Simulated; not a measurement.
# AlNi3 (Fm-3m): electronic heat capacity and spin susceptibility from the density of states

These are results of an electronic-structure code, DFT PBEsol, scalar-relativistic, plane waves, PAW, not measurements.

Settings: cutoff 420 eV, Γ-centred mesh 14×14×14 on the computed 4-atom cell, Gaussian smearing of 0.10 eV; no spin polarisation.

Relaxed cell: Fm-3m, a = 5.597 Å, b = 5.597 Å, c = 5.597 Å, α = 90.00°, β = 90.00°, γ = 90.00°, 4 atoms in the primitive cell. Whether it is the stable form of this composition wasn't checked.

The density of states at the Fermi level is 2.634 states/eV in the cell of 4 atoms (1 formula unit; both spins, tetrahedra on a 21×21×21 mesh).

**Question.** What Sommerfeld coefficient and Pauli susceptibility does this give?

**Answer.** Per formula unit N(E_F) = 2.634 states/eV. γ = (π²/3) k_B² N(E_F) N_A = 2.357 mJ/(mol K²) per state/eV, so γ = 6.2 mJ/(mol K²), a mole of formula units. χ_P = μ_B² N(E_F) N_A = 3.23×10⁻⁵ emu/mol per state/eV gives 8.5×10⁻⁵ emu/mol. This is the bare band result: a measured γ of the same phase is as a rule larger by a factor 1 + λ from phonons and spin fluctuations, the spin part of χ is larger by the Stoner factor, and a measured χ also holds orbital and core terms. N(E_F) at one energy is sensitive to the mesh where the density of states has sharp peaks.

A ferromagnetic start lost its moments in a first run, so spin was left out; other magnetic orders weren't tried.

Cost: 1 run of about 0.51 core-minutes, on AMD EPYC 9R45 (Zen 5) (shared hosts).